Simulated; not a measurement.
**MgO2: the effect of functional**

The system is MgO2.

```
Mg O
1.0
     1.58307    0.91399    3.44676
    -1.58307    0.91399    3.44676
     0.00000   -1.82797    3.44676
Mg O
1 2
Direct
  0.00000 0.00000 0.00000
  0.57121 0.57121 0.57121
  0.42879 0.42879 0.42879
```

The cell comes from a database or a generator and needn't be the stable form of this composition.

The cell isn't the ideal one: volume scaled by 0.96.

Alike in all runs:

* Program: an electronic-structure code
* Task: single point
* Potentials or basis: all-electron LAPW, scalar-relativistic
* Cutoff: 567 eV (chosen from the basis error)
* Basis error allowed: 0.002 eV/atom
* k mesh: 10 × 10 × 10
* Occupations: fermi-dirac, width 0.05 eV
* Spin: no spin polarisation

```tsv
functional	gap on the mesh (eV)	pressure (GPa)	largest force (eV/Å)
LDA	2.44	-4.9	0.23
PBEsol	2.49	0.5	0.11
r2SCAN	?	?	?
```

Question: What does the run with functional r2SCAN give?

Answer: gap on the mesh 3.20 eV; pressure 0.2 GPa; largest force 0.05 eV/Å.

A k mesh can miss the band edges.

Wall times with 3 atoms in the input: LDA single point, 19 s; PBEsol single point, 20 s; r2SCAN single point, 22 s. They ran on 2 threads of Arm Neoverse V1. Each time covers all that its run computed. The hosts were shared, and the program was a development build.
